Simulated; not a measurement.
Crystal: LiO.

```
O Li
1.0
     2.53812    0.00000    0.00000
     0.00000    2.53812    0.00000
     0.00000    0.00000    2.53812
O Li
1 1
Direct
  0.00000 0.00000 0.00000
  0.50000 0.50000 0.50000
```

The cell comes from a database or a generator and needn't be the stable form of this composition.

Program: an electronic-structure code. Alike in all runs: task single point; level HSE06 form with a typed share of exact exchange; potentials or basis built-in PAW; no spin polarisation; cell as given; k mesh 5 × 5 × 5; cutoff (eV) 420; smearing fermi-dirac 0.05 eV; the mesh is coarse, so values aren't converged.

Q: Order these runs on this cell by their pressure, lowest first.
A. share of exact exchange 0.4
B. share of exact exchange 0.2
C. share of exact exchange 0.3
D. share of exact exchange 0.1
E. share of exact exchange 0.5

A: E (-14.6 GPa), A (-12.8 GPa), C (-11.1 GPa), B (-9.3 GPa), D (-7.5 GPa).

Caveats: all runs use coarse meshes; an odd number of electrons without spin polarisation forces a metal; a magnetic or distorted state may lie lower; the PAW data sets come from PBE, with cores solved anew for the run's functional, which leaves a small shift of forces and pressure; the thresholds are loose for stress.

Timing: 5 timed runs behind this (inputs of 2 atoms) needed 6.6 to 7.4 s of wall time each (median 6.7 s), on 2 threads of Intel Xeon Platinum 8259CL (Skylake/Cascade Lake). Launch command: `dft run input.yaml --threads 2 --pin off --max-ram 5632MiB --backend cpu --events-out ev --progress --plain --runs-dir out`. The hosts were shared, and the program was a development build.
